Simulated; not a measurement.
K₂Te under strains and displacements

These are results of DFT PBEsol, scalar-relativistic, plane waves, PAW, not measurements.

Plane waves to 420 eV, a k mesh through Γ of 6×6×6 on the computed 3-atom cell and Gaussian smearing (0.02 eV); no spin polarisation.

Reference cell:

```
CELL_PARAMETERS angstrom
0.00000 4.07600 4.07600
4.07600 0.00000 4.07600
4.07600 4.07600 0.00000
ATOMIC_POSITIONS crystal
K 0.25000 0.25000 0.25000
K 0.75000 0.75000 0.75000
Te 0.00000 0.00000 0.00000
```

Each variant moves atoms of this cell by the vectors given, if any (Å), and then applies a symmetric strain (tensor components, Cartesian axes). The reference cell isn't relaxed at this level. Energies are per atom at zero smearing, counted from the lowest variant. Pressure is positive in compression.

1. strain (xx yy zz yz xz xy, %) 3.47 3.47 3.47 0.00 0.00 0.00
2. no strain; moves: K1 (-0.172, 0.053, -0.135)
3. strain (xx yy zz yz xz xy, %) -1.61 -1.61 -1.61 0.00 0.00 0.00
4. no strain; moves: Te3 (-0.032, -0.031, 0.005)
5. strain (xx yy zz yz xz xy, %) -3.16 -3.16 -3.16 0.00 0.00 0.00
6. strain (xx yy zz yz xz xy, %) -0.11 -0.11 -0.11 0.00 0.00 0.00
7. no strain; moves: K1 (0.000, 0.045, 0.000)

```json
{"variant": "1", "ΔE (meV/atom)": "26.8", "P (GPa)": "-1.34", "largest force (eV/Å)": "0.00", "gap on mesh (eV)": "1.90", "space group": "Fm-3m"}
{"variant": "2", "ΔE (meV/atom)": "10.2", "P (GPa)": "-0.21", "largest force (eV/Å)": "0.26", "gap on mesh (eV)": "2.08", "space group": "P1"}
{"variant": "3", "ΔE (meV/atom)": "0.7", "P (GPa)": "0.40", "largest force (eV/Å)": "0.00", "gap on mesh (eV)": "2.22", "space group": "Fm-3m"}
{"variant": "4", "ΔE (meV/atom)": "0.9", "P (GPa)": "-0.29", "largest force (eV/Å)": "0.08", "gap on mesh (eV)": "2.11", "space group": "P1"}
{"variant": "5", "ΔE (meV/atom)": "10.8", "P (GPa)": "1.25", "largest force (eV/Å)": "0.00", "gap on mesh (eV)": "2.32", "space group": "Fm-3m"}
{"variant": "6", "ΔE (meV/atom)": "0.0", "P (GPa)": "-0.26", "largest force (eV/Å)": "0.00", "gap on mesh (eV)": "2.12", "space group": "Fm-3m"}
{"variant": "7", "ΔE (meV/atom)": "0.7", "P (GPa)": "-0.30", "largest force (eV/Å)": "0.06", "gap on mesh (eV)": "2.11", "space group": "Imm2"}
```

Spin-orbit coupling is left out, which matters for the bands of heavy elements.

Cost: 7 timed runs behind this (PBEsol single point; inputs of 3 atoms) needed 1.3 to 14 s of wall time each (median 1.6 s), on one thread (processor not recorded). The program was a development build.
